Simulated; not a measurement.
A relaxation computed with an electronic-structure code, from input to last step.

```yaml
crystal:
  lattice:
    - [4.698597318, 0.0, 0.0]
    - [-2.349298659, 4.0691046395, 0.0]
    - [0.0, 0.0, 8.5400352504]
  atoms:
    - { symbol: Al, position: [0.0, 0.0, 0.75] }
    - { symbol: Al, position: [0.0, 0.0, 0.25] }
    - { symbol: Al, position: [0.3333333333, 0.6666666667, 0.75] }
    - { symbol: Al, position: [0.6666666667, 0.3333333333, 0.25] }
    - { symbol: Al, position: [0.3352057459, 0.3352057459, 0.0] }
    - { symbol: Al, position: [0.0, 0.3352057459, 0.5] }
    - { symbol: Al, position: [0.3352057459, 0.0, 0.5] }
    - { symbol: Al, position: [0.6647942541, 0.0, 0.0] }
    - { symbol: Al, position: [0.0, 0.6647942541, 0.0] }
    - { symbol: Al, position: [0.6647942541, 0.6647942541, 0.5] }
    - { symbol: W, position: [0.3333333333, 0.6666666667, 0.25] }
    - { symbol: W, position: [0.6666666667, 0.3333333333, 0.75] }
basis:
  ecutwfc: 420
kpoints:
  mp_grid: { grid: [9, 9, 4] }
hamiltonian:
  xc: pbe
scf:
  occupations: { method: gaussian, width: 0.1 }
output:
  forces: true
  stress: true
  eigenvalues: true
relax:
  adjacent_minimum: "off"
  f_tol: 0.01
  max_steps: 30
  cell: { stress_tol: 0.1, fix: [volume] }
```

```bash
dft run input.yaml --threads 2 --pin off --max-ram 5120MiB --backend cpu --events-out ev --progress --plain --runs-dir out
```

The calculation used DFT PBE, scalar-relativistic, plane waves, PAW.

The volume is held at 0.88 times that of the relaxed cell.

Of 3 frames 3 are shown, positions in Å and forces in eV/Å; the SCF threshold varies from step to step. Steps run on the plane waves of an earlier cell, with a Pulay correction in the pressure. The basis is chosen afresh for the last frame, the zero of the energies, and at times for earlier ones too; energy and pressure step there, also at an unchanged geometry.

```xyz
12
Lattice="4.6986 0.0000 0.0000 -2.3493 4.0691 0.0000 0.0000 0.0000 8.5400" Properties=species:S:1:pos:R:3:forces:R:3 pbc="T T T" step=1 free_energy_over_end_meV_per_atom=0.06 pressure_GPa=21.12
Al    0.0000    0.0000    6.4050    0.0000    0.0000    0.0000
Al    0.0000    0.0000    2.1350    0.0000    0.0000    0.0000
Al    0.0000    2.7127    6.4050    0.0000    0.0000    0.0000
Al    2.3493    1.3564    2.1350    0.0000    0.0000    0.0000
Al    0.7875    1.3640    0.0000   -0.0264   -0.0458    0.0000
Al   -0.7875    1.3640    4.2700    0.0264   -0.0458    0.0000
Al    1.5750    0.0000    4.2700   -0.0529    0.0000    0.0000
Al    3.1236    0.0000    0.0000    0.0529    0.0000    0.0000
Al   -1.5618    2.7051    0.0000   -0.0264    0.0458    0.0000
Al    1.5618    2.7051    4.2700    0.0264    0.0458    0.0000
W     0.0000    2.7127    2.1350    0.0000    0.0000    0.0000
W     2.3493    1.3564    6.4050    0.0000    0.0000    0.0000
12
Lattice="4.6970 0.0000 0.0000 -2.3485 4.0677 0.0000 0.0000 0.0000 8.5460" Properties=species:S:1:pos:R:3:forces:R:3 pbc="T T T" step=2 free_energy_over_end_meV_per_atom=0.00 pressure_GPa=21.08
Al    0.0000    0.0000    6.4095    0.0000    0.0000    0.0000
Al    0.0000    0.0000    2.1365    0.0000    0.0000    0.0000
Al    0.0000    2.7118    6.4095    0.0000    0.0000    0.0000
Al    2.3485    1.3559    2.1365    0.0000    0.0000    0.0000
Al    0.7854    1.3603    0.0000   -0.0020   -0.0035    0.0000
Al   -0.7854    1.3603    4.2730    0.0020   -0.0035    0.0000
Al    1.5707    0.0000    4.2730   -0.0040    0.0000    0.0000
Al    3.1263    0.0000    0.0000    0.0040    0.0000    0.0000
Al   -1.5631    2.7074    0.0000   -0.0020    0.0035    0.0000
Al    1.5631    2.7074    4.2730    0.0020    0.0035    0.0000
W     0.0000    2.7118    2.1365    0.0000    0.0000    0.0000
W     2.3485    1.3559    6.4095    0.0000    0.0000    0.0000
12
Lattice="4.6970 0.0000 0.0000 -2.3485 4.0677 0.0000 0.0000 0.0000 8.5460" Properties=species:S:1:pos:R:3:forces:R:3 pbc="T T T" step=3 free_energy_over_end_meV_per_atom=0.00 pressure_GPa=21.08
Al    0.0000    0.0000    6.4095    0.0000    0.0000    0.0000
Al    0.0000    0.0000    2.1365    0.0000    0.0000    0.0000
Al    0.0000    2.7118    6.4095    0.0000    0.0000    0.0000
Al    2.3485    1.3559    2.1365    0.0000    0.0000    0.0000
Al    0.7854    1.3603    0.0000   -0.0020   -0.0035    0.0000
Al   -0.7854    1.3603    4.2730    0.0020   -0.0035    0.0000
Al    1.5707    0.0000    4.2730   -0.0040    0.0000    0.0000
Al    3.1263    0.0000    0.0000    0.0040    0.0000    0.0000
Al   -1.5631    2.7074    0.0000   -0.0020    0.0035    0.0000
Al    1.5631    2.7074    4.2730    0.0020    0.0035    0.0000
W     0.0000    2.7118    2.1365    0.0000    0.0000    0.0000
W     2.3485    1.3559    6.4095    0.0000    0.0000    0.0000
```

It took 20 s on 2 threads of Intel(R) Xeon(R) 6975P-C (Granite Rapids), on a shared host, peak memory 0.55 GiB.

Spin–orbit coupling is left out, which can shift energies with elements as heavy as these.